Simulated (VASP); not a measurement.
# CeH2 (Fm-3m) in VASP: notebook

The runs below take CeH2 through single point, with PBE.

Everything below comes from runs of VASP 6.6.1. Logs are shortened: lines on timing, memory, paths and dates and some standing lists are left out, and cuts for length are marked.

### Step 1. The structure

Symmetry: Fm-3m, No. 225, cubic system. Conventional cell: a = 5.590 Å, b = 5.590 Å, c = 5.590 Å, α = 90.00°, β = 90.00°, γ = 90.00°. Ce (site symmetry m-3m) has 8 H at 2.42 Å as nearest neighbours. H (site symmetry -43m) has 4 Ce at 2.42 Å as nearest neighbours.

### Step 2. Single point, PBE, collinear spin, ferromagnetic start

File INCAR:

```
SYSTEM = CeH2
ADDGRID  = .FALSE.      
ALGO     = Normal         ! electronic algorithm
EDIFF    = 1E-6           ! SCF threshold, eV
ENCUT    = 550            ! plane-wave cutoff, eV
GGA      = PE             ! functional
ISIF     = 2              ! what is computed and relaxed
ISMEAR   = 0              ! smearing method
ISPIN    = 2              ! spin polarisation
LASPH    = .TRUE.         ! aspherical terms in the spheres
LCHARG   = .FALSE.        ! write CHGCAR
LMAXMIX  = 6              ! l up to which the mixer works
LORBIT   = 11             ! projections on sites
LREAL    = .FALSE.        ! projectors in reciprocal space
LWAVE    = .FALSE.        ! write WAVECAR
MAGMOM   = 1 0 0          ! initial moments
NBANDS   = 18             ! bands
NELM     = 100            ! most SCF steps
PREC     = Accurate       ! precision mode
SIGMA    = 0.05           ! smearing width, eV
```

File KPOINTS:

```
k-points
0
G
  3 3 3
  0 0 0
```

File POSCAR:

```
CeH2
1.0
    0.0000000000      2.7950000000      2.7950000000
    2.7950000000      0.0000000000      2.7950000000
    2.7950000000      2.7950000000      0.0000000000
Ce H
1 2
Direct
    0.0000000000      0.0000000000      0.0000000000
    0.7500000000      0.7500000000      0.7500000000
    0.2500000000      0.2500000000      0.2500000000
```

Potentials or basis: VASP PAW PBE potentials, release 64 (Ce, H).

The run is started by

```bash
> cat potpaw_PBE.64/Ce/POTCAR potpaw_PBE.64/H/POTCAR > POTCAR
> mpirun -np 1 vasp_std > vasp.out
```

OUTCAR:

```text
SYSTEM = CeH2
   EDIFF = 1E-6
   ENCUT = 550
   GGA = PE
   ISIF = 2
   ISMEAR = 0
   ISPIN = 2
   LASPH = .TRUE.
   LORBIT = 11
   LREAL = .FALSE.
   NELM = 100
   PREC = Accurate

 Found      4 irreducible k-points:

 Following reciprocal coordinates:
            Coordinates               Weight
  0.000000  0.000000  0.000000      1.000000
  0.333333  0.000000  0.000000      8.000000
  0.333333  0.333333  0.000000      6.000000
 -0.333333  0.333333  0.000000     12.000000
   k-points           NKPTS =      4   k-points in BZ     NKDIM =      4   number of bands    NBANDS=     18
   number of dos      NEDOS =    301   number of ions     NIONS =      3
   total plane-waves  NPLWV =  27000
   dimension x,y,z NGX =    30 NGY =   30 NGZ =   30
   dimension x,y,z NGXF=    60 NGYF=   60 NGZF=   60
   ions per type =               1   2
   NGX,Y,Z   is equivalent  to a cutoff of  12.62, 12.62, 12.62 a.u.
   NGXF,Y,Z  is equivalent  to a cutoff of  25.24, 25.24, 25.24 a.u.
 SYSTEM =  CeH2
   PREC   = accura    normal or accurate (medium, high low for compatibility)
   ISTART =      0    job   : 0-new  1-cont  2-samecut
   ICHARG =      2    charge: 1-file 2-atom 10-const
   ISPIN  =      2    spin polarized calculation?
   LNONCOLLINEAR =      F non collinear calculations
   LSORBIT =      F    spin-orbit coupling
   LASPH  =      T    aspherical Exc in radial PAW
   ENCUT  =  550.0 eV  40.42 Ry    6.36 a.u.   7.56  7.56  7.56*2*pi/ulx,y,z
   NELM   =    100;   NELMIN=  2; NELMDL= -5     # of ELM steps
   EDIFF  = 0.1E-05   stopping-criterion for ELM
[... 12 lines left out ...]
   EMIN   =  10.00;   EMAX   =-10.00  energy-range for DOS
   EFERMI =   0.00;   METHOD = LEGACY
   ISMEAR =     0;   SIGMA  =   0.05  broadening in eV -4-tet -1-fermi 0-gaus
   EFERMI_NEDOS =   21; number of points for ismear=-14 and -15
   IALGO  =     38    algorithm
   IMIX   =      4    mixing-type and parameters
     AMIX     =   0.40;   BMIX     =  1.00
     AMIX_MAG =   1.60;   BMIX_MAG =  1.00
  volume/ion in A,a.u.               =      14.56        98.23
  Fermi-wavevector in a.u.,A,eV,Ry     =   1.120450  2.117343 17.080856  1.255408
  Thomas-Fermi vector in A             =   2.257096
   LORBIT       =     11    0 simple, 1 ext, 2 COOP (PROOUT), +10 PAW based schemes
   GGA     = PE    functional components
   LHFCALC =     F    Hartree Fock is set to
   AEXX    =    0.0000 exact exchange contribution
   IVDW    =     0    specifies the selected vdW correction
   LEPSILON=     F    determine dielectric tensor
   LRPA    =     F    only Hartree local field effects (RPA)
 spin polarized calculation
 Gauss-broadening in eV      SIGMA  =   0.05
  energy-cutoff  :      550.00
  volume of cell :       43.67
 maximum number of plane-waves:      1292
 NGX is ok and might be reduce to    30
   NGX = 15   NGY = 15   NGZ = 15

 number of electron      13.9999999 magnetization       0.6664834

 Free energy of the ion-electron system (eV)
  ---------------------------------------------------
  ext. energy  EPLUGINS =         0.00000000
  ---------------------------------------------------
  free energy    TOTEN  =       -14.19377077 eV

  energy without entropy =      -14.17840051  energy(sigma->0) =      -14.18608564

 E-fermi :   5.1564     XC(G=0):  -9.7323

 val. band max:        5.1044877810   @ k =  -0.3333   0.3333   0.0000
 cond. band min:       5.1766416009   @ k =  -0.3333   0.3333   0.0000
 fundamental gap:      0.0721538199
 Fermi energy:         5.1563810604

 spin component 1

 k-point     1 :       0.0000    0.0000    0.0000
  band No.  band energies     occupation
      1     -29.6752      1.00000
      2     -12.0064      1.00000
      3     -12.0064      1.00000
      4     -12.0064      1.00000
      5      -1.1252      1.00000
      6       2.8494      1.00000
[... 10 lines left out ...]
     17       8.6826      0.00000
     18       8.6826      0.00000
[... 43 lines left out ...]
 k-point     4 :      -0.3333    0.3333    0.0000
  band No.  band energies     occupation
      1     -29.5711      1.00000
      2     -12.5788      1.00000
      3     -12.5570      1.00000
      4     -12.1808      1.00000
      5       1.1042      1.00000
      6       1.8129      1.00000
[... 10 lines left out ...]
     17      10.4741      0.00000
     18      12.2203      0.00000
 Fermi energy:         5.1563810604

 spin component 2

 k-point     1 :       0.0000    0.0000    0.0000
  band No.  band energies     occupation
      1     -29.3526      1.00000
      2     -11.7572      1.00000
      3     -11.7572      1.00000
      4     -11.7572      1.00000
      5      -1.1057      1.00000
      6       2.8890      1.00000
[... 10 lines left out ...]
     17       8.7835      0.00000
     18       8.7835      0.00000
[... 43 lines left out ...]
 k-point     4 :      -0.3333    0.3333    0.0000
  band No.  band energies     occupation
      1     -29.2449      1.00000
      2     -12.3460      1.00000
      3     -12.3236      1.00000
      4     -11.9353      1.00000
      5       1.1347      1.00000
      6       1.8458      1.00000
[... 10 lines left out ...]
     17      10.6035      0.00000
     18      12.3742      0.00000

------------------------ aborting loop because EDIFF is reached ----------------------------------------

  FORCE on cell =-STRESS in cart. coord.  units (eV):
  Direction    XX          YY          ZZ          XY          YZ          ZX
  --------------------------------------------------------------------------------------
  -------------------------------------------------------------------------------------
  Total       -1.0704963     -1.0704963     -1.0704963      0.0000000      0.0000000     -0.0000000
  in kB      -39.2753716    -39.2753716    -39.2753716      0.0000000      0.0000000     -0.0000000
  external PRESSURE =     -39.2753716 kB  Pullay stress =       0.0000000 kB

 VOLUME and BASIS-vectors are now :
 -----------------------------------------------------------------------------
  energy-cutoff  :      550.00
  volume of cell :       43.67
      direct lattice vectors                 reciprocal lattice vectors
     0.000000000  2.795000000  2.795000000    -0.178890877  0.178890877  0.178890877
     2.795000000  0.000000000  2.795000000     0.178890877 -0.178890877  0.178890877
     2.795000000  2.795000000  0.000000000     0.178890877  0.178890877 -0.178890877

 POSITION                                       TOTAL-FORCE (eV/Angst)
 -----------------------------------------------------------------------------------
      0.00000      0.00000      0.00000        -0.000000     -0.000000     -0.000000
      4.19250      4.19250      4.19250        -0.000000     -0.000000     -0.000000
      1.39750      1.39750      1.39750         0.000000      0.000000      0.000000
 -----------------------------------------------------------------------------------
    total drift:                                0.000000     -0.000000     -0.000000

  FREE ENERGIE OF THE ION-ELECTRON SYSTEM (eV)
  ---------------------------------------------------
  free  energy   TOTEN  =       -14.1937707697 eV

  energy  without entropy=      -14.1784005127  energy(sigma->0) =      -14.18608564

 total charge

# of ion       s       p       d       f       tot
--------------------------------------------------
    1        2.034   5.735   0.725   1.004   9.498
    2        0.539   0.005   0.000   0.000   0.543
    3        0.539   0.005   0.000   0.000   0.543
--------------------------------------------------
tot          3.111   5.745   0.725   1.004  10.585

 magnetization (x)

# of ion       s       p       d       f       tot
--------------------------------------------------
    1       -0.001  -0.004  -0.010   0.682   0.667
    2       -0.003   0.000   0.000   0.000  -0.003
    3       -0.003   0.000   0.000   0.000  -0.003
--------------------------------------------------
tot         -0.008  -0.004  -0.010   0.682   0.660
```

OSZICAR:

```text
N       E                     dE             d eps       ncg     rms          rms(c)
DAV:   1     0.110034150218E+03    0.11003E+03   -0.54737E+03   288   0.884E+02
DAV:   2     0.622230217643E-01   -0.10997E+03   -0.86832E+02   346   0.156E+02
DAV:   3    -0.147247029620E+02   -0.14787E+02   -0.14314E+02   302   0.751E+01
DAV:   4    -0.150369738293E+02   -0.31227E+00   -0.30850E+00   406   0.998E+00
DAV:   5    -0.150658991602E+02   -0.28925E-01   -0.28902E-01   432   0.249E+00    0.864E+00
DAV:   6    -0.151229035456E+02   -0.57004E-01   -0.90940E+00   356   0.129E+01    0.126E+01
DAV:   7    -0.143045255781E+02    0.81838E+00   -0.19293E+00   304   0.109E+01    0.547E+00
DAV:   8    -0.142294308421E+02    0.75095E-01   -0.17921E-01   386   0.233E+00    0.205E+00
DAV:   9    -0.142007928307E+02    0.28638E-01   -0.81915E-02   402   0.187E+00    0.116E+00
DAV:  10    -0.141935267614E+02    0.72661E-02   -0.95096E-03   428   0.669E-01    0.416E-01
DAV:  11    -0.141940799453E+02   -0.55318E-03   -0.27520E-03   372   0.487E-01    0.163E-01
DAV:  12    -0.141938469885E+02    0.23296E-03   -0.40054E-04   434   0.129E-01    0.127E-01
DAV:  13    -0.141937615951E+02    0.85393E-04   -0.12492E-04   336   0.102E-01    0.454E-02
DAV:  14    -0.141937706068E+02   -0.90117E-05   -0.12624E-05   376   0.207E-02    0.189E-02
DAV:  15    -0.141937707697E+02   -0.16297E-06   -0.28429E-06   356   0.108E-02
   1 F= -.14193771E+02 E0= -.14186086E+02  d E =-.153703E-01  mag=     0.6662
```

stdout:

```text
POSCAR found type information on POSCAR CeH
 POSCAR found :  2 types and       3 ions
 scaLAPACK will be used
 LDA part: xc-table for (Slater+PW92), standard interpolation
 POSCAR, INCAR and KPOINTS ok, starting setup
 FFT: planning ... GRIDC
 FFT: planning ... GRID_SOFT
 FFT: planning ... GRID
 WAVECAR not read
 entering main loop
```

It took 11 s on 1 thread of Intel Xeon 6975P-C (Granite Rapids), shared host; peak memory 0.19 GiB.

These settings aren't checked as converged: the numbers below hold their error.

Results:

| Item | Value |
| --- | --- |
| Free energy | -14.1938 eV |
| Pressure | -3.9 GPa |
| Band gap on the k mesh | none (metal or under the smearing width) |
| Net moment | 0.67 μB per cell |
| Site moments | Ce +0.67; H -0.00 μB |
| Valence electrons inside the program's atomic spheres | Ce 9.50; H 0.54 |

Caveat: the k mesh is coarse (spacing up to 0.65 Å⁻¹), so the values aren't converged; the magnetic or orbital state may not be the lowest; spin-orbit coupling is left out, which moves the levels of the heavy elements; without U or exact exchange the f levels are misplaced, which can close gaps and shift moments and volumes.

### Step 3. Single point, PBE, collinear spin, ferromagnetic start

Edit INCAR of step 2 so:

```diff
@@ -4,3 +4,3 @@
 EDIFF    = 1E-6           ! SCF threshold, eV
-ENCUT    = 550            ! plane-wave cutoff, eV
+ENCUT    = 250            ! plane-wave cutoff, eV
 GGA      = PE             ! functional
```

File KPOINTS:

```
k-points
0
G
  5 5 5
  0 0 0
```

POSCAR is that of step 2.

Potentials or basis: VASP PAW PBE potentials, release 64 (Ce, H).

The run is started by

```bash
> cat potpaw_PBE.64/Ce/POTCAR potpaw_PBE.64/H/POTCAR > POTCAR
> mpirun -np 1 vasp_std > vasp.out
```

OUTCAR:

```text
SYSTEM = CeH2
   EDIFF = 1E-6
   ENCUT = 250
   GGA = PE
   ISIF = 2
   ISMEAR = 0
   ISPIN = 2
   LASPH = .TRUE.
   LORBIT = 11
   LREAL = .FALSE.
   NELM = 100
   PREC = Accurate

 Found     10 irreducible k-points:

 Following reciprocal coordinates:
            Coordinates               Weight
  0.000000  0.000000  0.000000      1.000000
  0.200000  0.000000  0.000000      8.000000
  0.400000  0.000000  0.000000      8.000000
  0.200000  0.200000  0.000000      6.000000
[... 348 lines left out ...]
  energy-cutoff  :      250.00
  volume of cell :       43.67
      direct lattice vectors                 reciprocal lattice vectors
     0.000000000  2.795000000  2.795000000    -0.178890877  0.178890877  0.178890877
     2.795000000  0.000000000  2.795000000     0.178890877 -0.178890877  0.178890877
     2.795000000  2.795000000  0.000000000     0.178890877  0.178890877 -0.178890877

 POSITION                                       TOTAL-FORCE (eV/Angst)
 -----------------------------------------------------------------------------------
      0.00000      0.00000      0.00000        -0.000000      0.000000      0.000000
      4.19250      4.19250      4.19250         0.000000      0.000000      0.000000
      1.39750      1.39750      1.39750        -0.000000     -0.000000     -0.000000
 -----------------------------------------------------------------------------------
    total drift:                                0.000000      0.000000      0.000000

  FREE ENERGIE OF THE ION-ELECTRON SYSTEM (eV)
  ---------------------------------------------------
  free  energy   TOTEN  =       -14.1353117373 eV

  energy  without entropy=      -14.1185705486  energy(sigma->0) =      -14.12694114

 total charge

# of ion       s       p       d       f       tot
--------------------------------------------------
    1        1.987   5.759   0.717   1.040   9.503
    2        0.543   0.004   0.000   0.000   0.547
    3        0.543   0.004   0.000   0.000   0.547
--------------------------------------------------
tot          3.072   5.768   0.717   1.040  10.597

 magnetization (x)

# of ion       s       p       d       f       tot
--------------------------------------------------
    1       -0.001   0.003   0.046   0.759   0.807
    2       -0.006   0.001   0.000   0.000  -0.005
    3       -0.006   0.001   0.000   0.000  -0.005
--------------------------------------------------
tot         -0.013   0.004   0.046   0.759   0.797
```

Wall time 8.2 s (1 thread of Intel Xeon 6975P-C (Granite Rapids), shared host); peak memory 0.13 GiB.

The run converged, but a check on its numbers failed (symmetry, net force, bounds or a known fault of this set-up), so they aren't taken as properties of the crystal.

Caveat: the k mesh is coarse (spacing up to 0.39 Å⁻¹), so the values aren't converged; the cutoff lies under the usual one of these potentials, so the numbers hold a large basis-set error; the magnetic or orbital state may not be the lowest; spin-orbit coupling is left out, which moves the levels of the heavy elements; without U or exact exchange the f levels are misplaced, which can close gaps and shift moments and volumes.

### Step 4. Single point, PBE, collinear spin, ferromagnetic start

Edit INCAR of step 3 so:

```diff
@@ -4,3 +4,3 @@
 EDIFF    = 1E-6           ! SCF threshold, eV
-ENCUT    = 250            ! plane-wave cutoff, eV
+ENCUT    = 700            ! plane-wave cutoff, eV
 GGA      = PE             ! functional
```

File KPOINTS:

```
k-points
0
G
  3 3 3
  0 0 0
```

POSCAR is that of step 3.

The run is started by

```bash
> cat potpaw_PBE.64/Ce/POTCAR potpaw_PBE.64/H/POTCAR > POTCAR
> mpirun -np 1 vasp_std > vasp.out
```

It took 16 s on 1 thread of Intel Xeon 6975P-C (Granite Rapids), shared host; peak memory 0.24 GiB.

The run converged, but some of its settings lie outside the range that counts as converged, so its numbers aren't taken as properties of the crystal.

Results:

```yaml
Free_energy: -14.1946 eV
Pressure: -4.0 GPa
Band_gap_on_the_k_mesh: none (metal or under the smearing width)
Net_moment: 0.67 μB per cell
Site_moments: Ce +0.67; H -0.00 μB
Valence_electrons_inside_the_program's_atomic_spheres: Ce 9.50; H 0.54
```

Caveat: the k mesh is coarse (spacing up to 0.65 Å⁻¹), so the values aren't converged; the magnetic or orbital state may not be the lowest; spin-orbit coupling is left out, which moves the levels of the heavy elements; without U or exact exchange the f levels are misplaced, which can close gaps and shift moments and volumes.
